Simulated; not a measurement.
SCF log, ThCo

System: ThCo, an experimental structure (space group Cmcm); the cell holds 4 atoms. Source: COD entry 2310287; it may be a high-temperature, high-pressure or metastable form.

These are results of DFT, PBE, PAW, plane waves, scalar-relativistic in a development build ahead of 0.2.0, not measurements.

Input:

```yaml
crystal:
  lattice:
    - [1.87, -5.44, 0.0]
    - [1.87, 5.44, 0.0]
    - [0.0, 0.0, 4.16]
  atoms:
    - { symbol: Th, position: [0.864, 0.136, 0.25] }
    - { symbol: Th, position: [0.136, 0.864, 0.75] }
    - { symbol: Co, position: [0.584, 0.416, 0.25], spin: 3.0 }
    - { symbol: Co, position: [0.416, 0.584, 0.75], spin: -3.0 }
magnetization:
  spin_polarized: true
hamiltonian:
  xc: pbe
  pseudopotentials: { kind: paw }
basis:
  ecutwfc: 420
kpoints:
  mp_grid: { grid: [8, 8, 6] }
scf:
  occupations: { method: fermi_dirac, width: 0.05 }
  lower_state_search: "off"
output:
  forces: true
  stress: true
```

Command:
```sh
dft run input.yaml --threads 2 --pin off --max-ram 5120MiB --backend cpu --events-out ev --progress --plain --runs-dir out
```

Program output, abridged:

```
Pseudopotentials: kind: paw
Pseudopotential: Th, paw, valence charge 12, recommended cutoff 420 eV (normal), Th.paw
Pseudopotential: Co, paw, valence charge 17, recommended cutoff 420 eV (normal), Co.paw
Functional definition: PBE
Crystal: 4 atoms, lattice volume = 84.638 Å³
Basis set: ecut = 420 eV, 1649 PW (Γ), exchange–correlation on 80×80×60 points (8 copies of the dense FFT grid, shifted against one another)
Bands: 39, of which v1, the nominal top of the filled ones, is band 29 counted from 1 (28 counted from 0)
Symmetry: 4 space group operations
Space group: Amm2 (ITA 38), of the structure as read, at distance tolerance 4.4e-5 Å
Magnetic group: BNS 63.460 (UNI 558), of the structure as read, at distance tolerance 4.4e-5 Å
k-points: 84 of 384 (time reversal used)
Non-local potential: Th, projectors of the file, l = 0: 3, l = 1: 2, l = 2: 2, l = 3: 3
Non-local potential: Co, projectors of the file, l = 0: 3, l = 1: 2, l = 2: 3, l = 3: 1
Initial density: superposition of atomic densities (chi_scale 0.1, normalization cell)
Starting moments: Σ|m| = 6 μB on 2 of 4 sites
Starting magnetic order: antiferromagnet; an inversion exchanges its spin sublattices: spin-degenerate at every k-point
Initial wavefunctions: pseudopotential atomic-orbital guess
Functional: x = pbe(κ = 0.804, μ = 0.2195149727645171), c = pbe(β = 0.06672455060314922)
SCF iter   1: F=—  HF=-36722.194239 eV  |F-HF|=—  |Δ(HF+E_count)|=         —  Δρ=1.76e-1 (↑1.76e-1 ↓1.76e-1)  dr2=3.42e1  dr2_m=1.74e1  M=-0.000 μB ∫|m|=1.837 μB  β_m=0.30  ethr=3.10e-3  ⟨swp⟩=6.3  Hψ=25363  notcnv=0  defer=56
preconditioner: auto → Kerker (q_TF=auto, 2.562 Å⁻¹)  [metal: Δε(μ)=0.007 eV  Ē_g=9.308 eV  σ=0.050 eV  W_gap=0.04  n_scr=26 (ndim 8)  ℏωp=24.9 eV  f_vac=0.000  D(μ)=2.36/eV (n_scr^D=12)]
spin=Collinear: Kerker preconditioning applied to the charge; magnetization (m = ρ↑ − ρ↓) channel mixes plain (no charge-response kernel on spin).
SCF iter   2: F=—  HF=-36721.384437 eV  |F-HF|=—  |Δ(HF+E_count)|=   8.10e-1  Δρ=1.26e-1 (↑1.26e-1 ↓1.26e-1)  dr2=2.26e1  dr2_m=3.73e0  M=-0.000 μB ∫|m|=4.386 μB  β_m=0.30  ethr=3.10e-3  ⟨swp⟩=3.8  Hψ=15820  notcnv=0  defer=524
SCF iter   3: F=—  HF=-36719.814299 eV  |F-HF|=—  |Δ(HF+E_count)|=    1.57e0  Δρ=1.19e-1 (↑1.19e-1 ↓1.19e-1)  dr2=4.23e0  dr2_m=1.06e1  M=0.000 μB ∫|m|=2.932 μB  β_m=0.30  ethr=3.10e-3  ⟨swp⟩=3.0  Hψ=14943  notcnv=0  defer=302
SCF iter   4: F=—  HF=-36720.251305 eV  |F-HF|=—  |Δ(HF+E_count)|=   4.37e-1  Δρ=9.18e-2 (↑9.18e-2 ↓9.18e-2)  dr2=2.13e1  dr2_m=2.31e0  M=-0.002 μB ∫|m|=4.884 μB  β_m=0.30  ethr=3.10e-3  ⟨swp⟩=5.1  Hψ=16599  notcnv=0  defer=380
SCF iter   5: F=—  HF=-36719.222437 eV  |F-HF|=—  |Δ(HF+E_count)|=    1.03e0  Δρ=1.02e-1 (↑1.02e-1 ↓1.01e-1)  dr2=2.21e-1  dr2_m=7.95e0  M=0.002 μB ∫|m|=3.502 μB  β_m=0.30  ethr=3.10e-3  ⟨swp⟩=4.5  Hψ=15201  notcnv=0  defer=258
SCF iter   6: F=—  HF=-36719.723713 eV  |F-HF|=—  |Δ(HF+E_count)|=   5.01e-1  Δρ=7.68e-2 (↑7.52e-2 ↓7.68e-2)  dr2=2.15e-1  dr2_m=4.45e0  M=-0.010 μB ∫|m|=3.395 μB  β_m=0.30  ethr=3.81e-4  ⟨swp⟩=4.1  Hψ=12791  notcnv=0  defer=226
Mixer restart at iter 6: flushing history
spin-set hold released at iteration 6 (the charge has settled, or the pull on large starting moments outlasts its swing): the magnetisation degrees of freedom join the quasi-Newton model from the next iteration; the mixer history was flushed
[... 7 iterations left out ...]
SCF iter  14: F=—  HF=-36720.934073 eV  |F-HF|=—  |Δ(HF+E_count)|=   1.55e-4  Δρ=6.98e-4 (↑6.75e-4 ↓6.98e-4)  dr2=1.16e-3  dr2_m=4.04e-5  M=0.001 μB ∫|m|=0.010 μB  β_m=0.85  ethr=6.58e-6  ⟨swp⟩=2.0  Hψ=7772  notcnv=0  defer=305
SCF iter  15: F=—  HF=-36720.934046 eV  |F-HF|=—  |Δ(HF+E_count)|=   2.70e-5  Δρ=1.88e-4 (↑9.31e-5 ↓1.88e-4)  dr2=3.37e-5  dr2_m=6.16e-6  M=0.000 μB ∫|m|=0.010 μB  β_m=0.89  ethr=2.00e-6  ⟨swp⟩=1.2  Hψ=6379  notcnv=0  defer=305
SCF iter  16: F=—  HF=-36720.934051 eV  |F-HF|=—  |Δ(HF+E_count)|=   4.90e-6  Δρ=7.30e-5 (↑7.30e-5 ↓4.91e-5)  dr2=9.93e-6  dr2_m=3.76e-7  M=0.000 μB ∫|m|=0.002 μB  β_m=0.79  ethr=5.81e-8  ⟨swp⟩=2.0  Hψ=8731  notcnv=0  defer=305
SCF iter  17: F=—  HF=-36720.934051 eV  |F-HF|=—  |Δ(HF+E_count)|=   6.11e-7  Δρ=5.60e-5 (↑3.44e-5 ↓5.60e-5)  dr2=5.33e-6  dr2_m=1.27e-7  M=0.000 μB ∫|m|=0.001 μB  β_m=0.75  ethr=1.71e-8  ⟨swp⟩=2.0  Hψ=7900  notcnv=0  defer=305
SCF iter  18: F=—  HF=-36720.934051 eV  |F-HF|=—  |Δ(HF+E_count)|=   1.04e-7  Δρ=2.23e-5 (↑2.23e-5 ↓1.36e-5)  dr2=8.56e-7  dr2_m=4.08e-8  M=0.000 μB ∫|m|=0.001 μB  β_m=0.78  ethr=9.18e-9  ⟨swp⟩=1.8  Hψ=7209  notcnv=0  defer=305
SCF iter  19: F=—  HF=-36720.934051 eV  |F-HF|=—  |Δ(HF+E_count)|=   1.30e-8  Δρ=1.24e-5 (↑1.24e-5 ↓7.17e-6)  dr2=2.46e-7  dr2_m=1.65e-8  M=0.000 μB ∫|m|=0.000 μB  β_m=0.89  ethr=1.48e-9  ⟨swp⟩=1.0  Hψ=6247  notcnv=0  defer=305
SCF iter  20: F=—  HF=-36720.934051 eV  |F-HF|=—  |Δ(HF+E_count)|=   1.68e-8  Δρ=1.33e-5 (↑1.33e-5 ↓1.32e-5)  dr2=4.98e-7  dr2_m=1.22e-9  M=0.000 μB ∫|m|=0.000 μB  β_m=0.62  ethr=1.72e-10  ⟨swp⟩=13.1  Hψ=27180  notcnv=0
iter 21 did not close the SCF: its close was put off for a magnetic moment that had not settled (scf_convergence_deferred on its scf_iter line)
SCF iter  21: F=-36720.934051 eV  HF=-36720.934051 eV  |F-HF|=2.28e-8  |Δ(HF+E_count)|=   2.19e-8  Δρ=3.18e-6 (↑3.09e-6 ↓3.18e-6)  dr2=2.72e-8  dr2_m=2.75e-10  M=0.000 μB ∫|m|=0.000 μB  β_m=0.81  ethr=1.72e-10  ⟨swp⟩=2.3  Hψ=18813  notcnv=0
iter 22 did not close the SCF: its close was put off for a magnetic moment that had not settled (scf_convergence_deferred on its scf_iter line)
SCF iter  22: F=-36720.934051 eV  HF=-36720.934051 eV  |F-HF|=2.26e-9  |Δ(HF+E_count)|=  2.98e-10  Δρ=1.06e-6 (↑8.78e-7 ↓1.06e-6)  dr2=2.63e-9  dr2_m=7.74e-11  M=0.000 μB ∫|m|=0.000 μB  β_m=0.91  ethr=4.69e-11  ⟨swp⟩=2.0  Hψ=15953  notcnv=0
SCF iter  23: F=-36720.934051 eV  HF=-36720.934051 eV  |F-HF|=1.83e-9  |Δ(HF+E_count)|=  1.67e-10  Δρ=8.27e-7 (↑8.19e-7 ↓8.27e-7)  dr2=1.96e-9  dr2_m=3.55e-12  M=0.000 μB ∫|m|=0.000 μB  ethr=4.53e-12  ⟨swp⟩=1.0  Hψ=14274  notcnv=0
WARN: the starting moments were not kept: the SCF closed with an absolute magnetisation of 7.0e-6 μB, where they sum to 6 μB in size (2 sites). That is at most 0.1 of that sum. Measured as dr2_m measures the in/out step, that magnetisation stands 1.0e-11 eV from none, at or under the dr2_threshold of 1.0e-7 eV: it is no larger than a step whose dr2_m would equal this threshold. The system may hold no moment; this SCF shows only that its start led to no more than that. [...]
SCF 1 converged in 23 iterations: F = -36720.934051 eV  dr2 = 1.96e-9
  greatest PAW one-centre occupation: 1.000 electrons in one spin orbital (limit 2), on the Co atom at site 3 (counted from 0), in its partial waves of l = 1
SCF converged after 23 iterations
Magnetization: 0.0000 μB (29.0000 up, 29.0000 down)
Absolute magnetization: 0.0000 μB (∫|ρ↑−ρ↓|, with the PAW one-centre terms)
Spin contamination: 0.0000 ħ² per cell (⟨S²⟩ above its minimum at these occupations)
Per-site moments (μB) at R_I (Å): [(-4.2389e-7, 1.1771), (-2.7199e-7, 1.1771), (7.5827e-7, 1.1422), (1.5536e-6, 1.1422)]
Free energy (F): -36720.934051 eV
Harris-Foulkes:  -36720.934051 eV  (|F-HF|=1.83e-9)
Internal energy: -36720.905029 eV  (E = F + TS)
E sigma→0 (E₀):  -36720.919540 eV
Entropy (-TS):   -0.029022 eV (-7.256 meV/atom)
Fermi energy:    16.597987 eV
--- Per-component energies (eV) ---
  E_band       = -514.185682
  E_kinetic    = 1370.575054
  E_local      = -8440.677941  (includes V_loc(G=0)·N_el)
  E_nonlocal   = 1231.466882
  E_hartree    = 3588.492246
  E_xc         = -1096.091782
  E_vxc        = -766.217301  (∫ρ·V_xc dr)
  E_paw        = -27136.075666  (= ΣΔE_a)
  E_vpaw       = -1086.316723  (= ΣTr[D̂ρ^β])
  E_aug_tail   = 0.000154  (compensation charges beyond the density's cutoff)
  E_ewald      = -6238.593976
  E_smearing   = -0.029022  (= −TS)
  E_closure    = 0.000000  (closes the sum)
  Σ components = -36720.934051   (vs F -36720.934051, Δ=0.00e0)
--- Forces (eV/Å), atoms counted from 1 ---
  atom   1  Th     0.00000000    -0.28212812     0.00000000
  atom   2  Th     0.00000000     0.28213009     0.00000000
  atom   3  Co     0.00000000    -0.36285843     0.00000000
  atom   4  Co     0.00000000     0.36286228     0.00000000
  max |Σ_I F_I| component: 5.81e-6 eV/Å
--- Stress (GPa, compression-positive) ---
       -2.328384       0.000000       0.000000
        0.000000      -1.237894       0.000000
        0.000000       0.000000      -3.060853
  P = ⅓ Tr σ = -2.2090 GPa (-22.090 kbar)
```

The log names the space group Amm2, not the crystal's Cmcm, as the starting moments make like atoms unequal.

The program warns that the starting moments weren't kept.

The run took 70 s on 2 threads of Arm Neoverse V2 (shared host), peak memory 0.66 GiB.
